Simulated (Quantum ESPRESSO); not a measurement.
# AgI (Fm-3m) in Quantum ESPRESSO: further runs, part 2 of 2

Quantum ESPRESSO 7.5. The steps go on from the part before.

## (3) Dielectric tensor, BLYP

Contents of pw.in:

```
&CONTROL
  calculation = 'scf'
  prefix = 'pwscf'
  outdir = './tmp'
  pseudo_dir = './pseudo'
  tprnfor = .true.
  tstress = .true.
  disk_io = 'low'
/
&SYSTEM
  ibrav = 0
  nat = 2
  ntyp = 2
  ecutwfc = 56
  ecutrho = 448
  nbnd = 20
  input_dft = 'blyp'
  occupations = 'smearing'
  smearing = 'fd'
  degauss = 0.00367493
/
&ELECTRONS
  conv_thr = 4d-10
  electron_maxstep = 120
  mixing_beta = 0.5
/
ATOMIC_SPECIES
I    126.9045 i_pbe_v1.uspp.F.UPF
Ag   107.8682 ag_pbe_v1.4.uspp.F.UPF
CELL_PARAMETERS angstrom
   0.0000000000    3.0845000000    3.0845000000
   3.0845000000    0.0000000000    3.0845000000
   3.0845000000    3.0845000000    0.0000000000
ATOMIC_POSITIONS angstrom
I      3.0845000000    3.0845000000    3.0845000000
Ag     0.0000000000    0.0000000000    0.0000000000
K_POINTS automatic
6 6 6 1 1 1
```

Contents of scf2.in:

```
&CONTROL
  calculation = 'scf'
  prefix = 'pwscf'
  outdir = './tmp'
  pseudo_dir = './pseudo'
  tprnfor = .true.
  tstress = .true.
  disk_io = 'low'
/
&SYSTEM
  ibrav = 0
  nat = 2
  ntyp = 2
  ecutwfc = 56
  ecutrho = 448
  nbnd = 20
  input_dft = 'blyp'
  occupations = 'fixed'
/
&ELECTRONS
  conv_thr = 1d-13
  electron_maxstep = 120
  mixing_beta = 0.5
  startingpot = 'file'
  startingwfc = 'file'
/
ATOMIC_SPECIES
I    126.9045 i_pbe_v1.uspp.F.UPF
Ag   107.8682 ag_pbe_v1.4.uspp.F.UPF
CELL_PARAMETERS angstrom
   0.0000000000    3.0845000000    3.0845000000
   3.0845000000    0.0000000000    3.0845000000
   3.0845000000    3.0845000000    0.0000000000
ATOMIC_POSITIONS angstrom
I      3.0845000000    3.0845000000    3.0845000000
Ag     0.0000000000    0.0000000000    0.0000000000
K_POINTS automatic
6 6 6 1 1 1
```

Contents of ph.in:

```
dielectric of AgI
&INPUTPH
  prefix = 'pwscf'
  outdir = './tmp'
  tr2_ph = 1d-18
  fildyn = 'dyn'
  niter_ph = 90
  alpha_mix(1) = 0.7
  epsil = .true.
  trans = .false.
  zeu = .true.
/
0.0000000000 0.0000000000 0.0000000000
```

Potentials or basis: GBRV 1.5 PBE.

Command:

```sh
> OMP_NUM_THREADS=1 pw.x -in pw.in > pw.out
> OMP_NUM_THREADS=1 pw.x -in scf2.in > scf2.out
> OMP_NUM_THREADS=1 ph.x -in ph.in > ph.out
```

pw.out:

```text
This program is part of the open-source Quantum ESPRESSO suite
     for quantum simulation of materials; please cite
         "P. Giannozzi et al., J. Phys.:Condens. Matter 21 395502 (2009);
         "P. Giannozzi et al., J. Phys.:Condens. Matter 29 465901 (2017);
         "P. Giannozzi et al., J. Chem. Phys. 152 154105 (2020);
     in publications or presentations arising from this work. More details at

     IMPORTANT: XC functional enforced from input :
     Exchange-correlation= BLYP
                           (   1   3   1   3   0   0   0)
     Any further DFT definition will be discarded
     Please, verify this is what you really want

     Message from routine setup:
     using ibrav=0 with symmetry is DISCOURAGED, use correct ibrav instead

     G-vector sticks info
     --------------------
     sticks:   dense  smooth     PW     G-vecs:    dense   smooth      PW
     Sum        2095    1045    313                63375    22371    3719

     Using Slab Decomposition

     bravais-lattice index     =            0
     lattice parameter (alat)  =       8.2433  a.u.
     unit-cell volume          =     396.0782 (a.u.)^3
     number of atoms/cell      =            2
     number of atomic types    =            2
     number of electrons       =        26.00
     number of Kohn-Sham states=           20
     kinetic-energy cutoff     =      56.0000  Ry
     charge density cutoff     =     448.0000  Ry
     scf convergence threshold =      4.0E-10
     mixing beta               =       0.5000
[... 100 lines left out ...]
     Davidson diagonalization with overlap
     ethr =  1.00E-02,  avg # of iterations =  5.8

     total energy              =    -360.36414193 Ry
     estimated scf accuracy    <       0.88181359 Ry
[... 57 lines left out ...]
     iteration # 10     ecut=    56.00 Ry     beta= 0.50
     Davidson diagonalization with overlap
     ethr =  1.71E-12,  avg # of iterations =  2.0

     End of self-consistent calculation

          k = 0.0589 0.0589 0.0589 (  2761 PWs)   bands (ev):

   -82.7685 -46.3236 -46.3235 -46.3235  -4.9702   4.5265   4.5265   4.6136
     4.6580   4.6580   6.1544   6.6254   6.6254   9.2319  15.5376  16.0346
    16.0346  16.8587  16.8587  17.1707
[... 87 lines left out ...]
   -82.7685 -46.3240 -46.3238 -46.3238  -4.4273   3.9837   4.4516   4.5640
     4.8726   4.8949   5.0899   5.5465   5.7297   8.7706  13.8003  16.7318
    17.1951  17.5042  20.6954  21.2253

          k =-0.5303 0.1768-0.0589 (  2806 PWs)   bands (ev):

   -82.7685 -46.3240 -46.3238 -46.3237  -4.4651   3.6591   4.1434   4.3397
     4.7813   4.8612   5.2514   5.9084   6.4427   9.9313  14.0363  14.7604
    16.0858  17.3610  20.2971  20.8175

          k =-0.4125 0.0589 0.0589 (  2807 PWs)   bands (ev):
[... 61 lines left out ...]
   -82.7685 -46.3241 -46.3237 -46.3237  -4.4473   3.2322   3.8463   3.9144
     4.8243   4.8357   5.1683   6.7438   7.4856  11.5395  12.5633  13.8842
    15.1185  18.2377  18.7345  19.3908

     the Fermi energy is     8.2607 ev

!    total energy              =    -360.76877757 Ry
     estimated scf accuracy    <          9.8E-11 Ry
     smearing contrib. (-TS)   =      -0.00000018 Ry
     internal energy E=F+TS    =    -360.76877739 Ry

     The total energy is F=E-TS. E is the sum of the following terms:
     one-electron contribution =    -211.47171836 Ry
     hartree contribution      =     113.73944419 Ry
     xc contribution           =     -76.92272525 Ry
     ewald contribution        =    -186.11377796 Ry

     convergence has been achieved in  10 iterations

     Forces acting on atoms (cartesian axes, Ry/au):

     atom    1 type  1   force =    -0.00000000    0.00000000    0.00000000
     atom    2 type  2   force =    -0.00000000    0.00000000   -0.00000000

     Total force =     0.000000     Total SCF correction =     0.000000

     Computing stress (Cartesian axis) and pressure

          total   stress  (Ry/bohr**3)                   (kbar)     P=       30.67
   0.00020851  -0.00000000   0.00000000           30.67       -0.00        0.00
   0.00000000   0.00020851   0.00000000            0.00       30.67        0.00
   0.00000000   0.00000000   0.00020851            0.00        0.00       30.67

=------------------------------------------------------------------------------=
   JOB DONE.
=------------------------------------------------------------------------------=
```

scf2.out:

```text
This program is part of the open-source Quantum ESPRESSO suite
     for quantum simulation of materials; please cite
         "P. Giannozzi et al., J. Phys.:Condens. Matter 21 395502 (2009);
         "P. Giannozzi et al., J. Phys.:Condens. Matter 29 465901 (2017);
         "P. Giannozzi et al., J. Chem. Phys. 152 154105 (2020);
[... 345 lines left out ...]
   0.00000000   0.00020882   0.00000000            0.00       30.72        0.00
   0.00000000   0.00000000   0.00020882            0.00        0.00       30.72

=------------------------------------------------------------------------------=
   JOB DONE.
=------------------------------------------------------------------------------=
```

Results:

```
Free energy                             : -4908.5093 eV
Pressure                                : 3.1 GPa
Electronic dielectric tensor (diagonal) : 7.21
Born charges (mean of the diagonal)     : I -1.70; Ag +1.69 e
```

Electronic dielectric tensor:
```
7.21 0.00 0.00
0.00 7.21 0.00
0.00 0.00 7.21
```

Born effective charge tensors (e):
atom 1, I
```
-1.70  0.00  0.00
 0.00 -1.70  0.00
 0.00  0.00 -1.70
```
atom 2, Ag
```
1.69 0.00 0.00
0.00 1.69 0.00
0.00 0.00 1.69
```

Caveat: the potentials were made for another functional, which shifts forces and pressure; the cell is more than 3 GPa from zero pressure, which shifts response properties.

## (4) Dielectric tensor, AM05

pw.in: that of step 3 with these lines changed.

```diff
@@ -16,3 +16,3 @@
   nbnd = 20
-  input_dft = 'blyp'
+  input_dft = 'XC-000I-000I-120L-135L-000I-000I'
   occupations = 'smearing'
```

scf2.in: that of step 3 with these lines changed.

```diff
@@ -16,3 +16,3 @@
   nbnd = 20
-  input_dft = 'blyp'
+  input_dft = 'XC-000I-000I-120L-135L-000I-000I'
   occupations = 'fixed'
```

ph.in is that of step 3.

Potentials or basis: GBRV 1.5 PBE.

Command:

```sh
> OMP_NUM_THREADS=1 pw.x -in pw.in > pw.out
> OMP_NUM_THREADS=1 pw.x -in scf2.in > scf2.out
> OMP_NUM_THREADS=1 ph.x -in ph.in > ph.out
```

pw.out:

```text
This program is part of the open-source Quantum ESPRESSO suite
     for quantum simulation of materials; please cite
         "P. Giannozzi et al., J. Phys.:Condens. Matter 21 395502 (2009);
         "P. Giannozzi et al., J. Phys.:Condens. Matter 29 465901 (2017);
         "P. Giannozzi et al., J. Chem. Phys. 152 154105 (2020);
     in publications or presentations arising from this work. More details at

     IMPORTANT: XC functional enforced from input :
     Exchange-correlation= XC-000I-000I-120L-135L-000I-000I
                           (   0   0 120 135   0   0   0)
     Any further DFT definition will be discarded
     Please, verify this is what you really want

     Message from routine setup:
     using ibrav=0 with symmetry is DISCOURAGED, use correct ibrav instead

     G-vector sticks info
     --------------------
     sticks:   dense  smooth     PW     G-vecs:    dense   smooth      PW
     Sum        2095    1045    313                63375    22371    3719

     Using Slab Decomposition

     bravais-lattice index     =            0
     lattice parameter (alat)  =       8.2433  a.u.
     unit-cell volume          =     396.0782 (a.u.)^3
     number of atoms/cell      =            2
     number of atomic types    =            2
     number of electrons       =        26.00
     number of Kohn-Sham states=           20
     kinetic-energy cutoff     =      56.0000  Ry
     charge density cutoff     =     448.0000  Ry
     scf convergence threshold =      4.0E-10
     mixing beta               =       0.5000
     number of iterations used =            8  plain     mixing
     Exchange-correlation= XC-000I-000I-120L-135L-000I-000I
                           (   0   0 120 135   0   0   0)

     celldm(1)=   8.243253  celldm(2)=   0.000000  celldm(3)=   0.000000
     celldm(4)=   0.000000  celldm(5)=   0.000000  celldm(6)=   0.000000

     crystal axes: (cart. coord. in units of alat)
               a(1) = (   0.000000   0.707107   0.707107 )
               a(2) = (   0.707107   0.000000   0.707107 )
               a(3) = (   0.707107   0.707107   0.000000 )

     reciprocal axes: (cart. coord. in units 2 pi/alat)
               b(1) = ( -0.707107  0.707107  0.707107 )
               b(2) = (  0.707107 -0.707107  0.707107 )
               b(3) = (  0.707107  0.707107 -0.707107 )

     PseudoPot. # 1 for I  read from file:
     i_pbe_v1.uspp.F.UPF
     Pseudo is Ultrasoft + core correction, Zval =  7.0
     Generated by new atomic code, or converted to UPF format
     Using radial grid of  893 points,  6 beta functions with:
[... 38 lines left out ...]
        k(    2) = (   0.1767767   0.1767767  -0.0589256), wk =   0.0555556
        k(    3) = (   0.2946278   0.2946278  -0.1767767), wk =   0.0555556
        k(    4) = (  -0.2946278  -0.2946278   0.4124790), wk =   0.0555556
        k(    5) = (  -0.1767767  -0.1767767   0.2946278), wk =   0.0555556
        k(    6) = (  -0.0589256  -0.0589256   0.1767767), wk =   0.0555556
[... 20 lines left out ...]
        k(   27) = (   0.2946278   0.2946278   0.2946278), wk =   0.0185185
        k(   28) = (  -0.2946278  -0.2946278   0.8838835), wk =   0.0555556

     Dense  grid:    63375 G-vectors     FFT dimensions: (  60,  60,  60)

     Smooth grid:    22371 G-vectors     FFT dimensions: (  40,  40,  40)

     WARNING: libxc functional with ID  120 depends
      on external parameters: check the user_guide of
      QE if you need to modify them or to check their
      default values.

     WARNING: libxc functional with ID  135 depends
      on external parameters: check the user_guide of
      QE if you need to modify them or to check their
      default values.

     Initial potential from superposition of free atoms

     starting charge      25.4998, renormalised to      26.0000
     Starting wfcs are   17 randomized atomic wfcs +    3 random wfcs

     Self-consistent Calculation

     iteration #  1     ecut=    56.00 Ry     beta= 0.50
     Davidson diagonalization with overlap
     ethr =  1.00E-02,  avg # of iterations =  6.0

     total energy              =    -359.76655976 Ry
     estimated scf accuracy    <       1.09308492 Ry
[... 57 lines left out ...]
     iteration # 10     ecut=    56.00 Ry     beta= 0.50
     Davidson diagonalization with overlap
     ethr =  1.27E-11,  avg # of iterations =  2.0

     End of self-consistent calculation

          k = 0.0589 0.0589 0.0589 (  2761 PWs)   bands (ev):

   -83.1104 -46.5905 -46.5904 -46.5904  -5.4385   4.1637   4.1637   4.2523
     4.3031   4.3031   5.6874   6.1802   6.1802   8.6907  14.8990  15.4352
    15.4352  16.3185  16.3185  16.5722
[... 87 lines left out ...]
   -83.1104 -46.5910 -46.5908 -46.5907  -4.8752   3.4557   4.0671   4.1912
     4.5134   4.5540   4.7155   5.1026   5.2667   8.2761  13.0911  16.1109
    16.6827  16.9756  20.1501  20.7191

          k =-0.5303 0.1768-0.0589 (  2806 PWs)   bands (ev):

   -83.1104 -46.5910 -46.5908 -46.5907  -4.9155   3.1687   3.7377   3.9331
     4.4262   4.5183   4.8646   5.4730   6.0110   9.4475  13.3626  14.1436
    15.5510  16.8232  19.7338  20.2619

          k =-0.4125 0.0589 0.0589 (  2807 PWs)   bands (ev):
[... 61 lines left out ...]
   -83.1104 -46.5911 -46.5907 -46.5906  -4.8982   2.7229   3.4458   3.4966
     4.4794   4.4923   4.8034   6.3165   7.0778  11.0067  11.9659  13.3331
    14.5770  17.5915  18.1467  18.7217

     the Fermi energy is     7.8132 ev

!    total energy              =    -360.27237386 Ry
     estimated scf accuracy    <          1.5E-10 Ry
     smearing contrib. (-TS)   =      -0.00000042 Ry
     internal energy E=F+TS    =    -360.27237344 Ry

     The total energy is F=E-TS. E is the sum of the following terms:
     one-electron contribution =    -211.07768889 Ry
     hartree contribution      =     113.24924628 Ry
     xc contribution           =     -76.33015287 Ry
     ewald contribution        =    -186.11377796 Ry

     convergence has been achieved in  10 iterations

     Forces acting on atoms (cartesian axes, Ry/au):

     atom    1 type  1   force =     0.00000000    0.00000000    0.00000000
     atom    2 type  2   force =     0.00000000    0.00000000    0.00000000

     Total force =     0.000000     Total SCF correction =     0.000000

     Computing stress (Cartesian axis) and pressure

          total   stress  (Ry/bohr**3)                   (kbar)     P=      -27.54
  -0.00018721   0.00000000   0.00000000          -27.54        0.00        0.00
   0.00000000  -0.00018721   0.00000000            0.00      -27.54        0.00
   0.00000000   0.00000000  -0.00018721            0.00        0.00      -27.54

=------------------------------------------------------------------------------=
   JOB DONE.
=------------------------------------------------------------------------------=
```

scf2.out:

```text
This program is part of the open-source Quantum ESPRESSO suite
     for quantum simulation of materials; please cite
         "P. Giannozzi et al., J. Phys.:Condens. Matter 21 395502 (2009);
         "P. Giannozzi et al., J. Phys.:Condens. Matter 29 465901 (2017);
         "P. Giannozzi et al., J. Chem. Phys. 152 154105 (2020);
[... 362 lines left out ...]
  -0.00000000  -0.00018681  -0.00000000           -0.00      -27.48       -0.00
  -0.00000000   0.00000000  -0.00018681           -0.00        0.00      -27.48

=------------------------------------------------------------------------------=
   JOB DONE.
=------------------------------------------------------------------------------=
```

What came out:

- Free energy: -4901.7554 eV
- Pressure: -2.7 GPa
- Electronic dielectric tensor (diagonal): 7.60
- Born charges (mean of the diagonal): I -1.72; Ag +1.71 e

Electronic dielectric tensor:
```
7.60 0.00 0.00
0.00 7.60 0.00
0.00 0.00 7.60
```

Born effective charge tensors (e):
atom 1, I
```
-1.72  0.00  0.00
 0.00 -1.72  0.00
 0.00  0.00 -1.72
```
atom 2, Ag
```
1.71 0.00 0.00
0.00 1.71 0.00
0.00 0.00 1.71
```

Caveat: the potentials were made for another functional, which shifts forces and pressure. The run has no spin-orbit coupling, so splittings on I are missing.

## (5) Summary

| level | pressure (GPa) |
| --- | --- |
| WC | -3.5 |
| BLYP | 3.1 |
| AM05 | -2.7 |

Alike in all rows: task dielectric tensor; potentials or basis GBRV 1.5 PBE; no spin polarisation; cell as given; k mesh 6 × 6 × 6, shifted; cutoff (eV) 762; smearing fermi-dirac 0.05 eV.

The pressure there spans -3.5 GPa (WC) to 3.1 GPa (BLYP); a positive pressure means that this level wants a larger cell, a negative one a smaller.

Caveats: the potentials were made for another functional, which shifts forces and pressure; the cell is more than 3 GPa from zero pressure, which shifts response properties (some runs).

Total energies depend on the potentials used, so only differences within one code and one set of settings carry meaning.
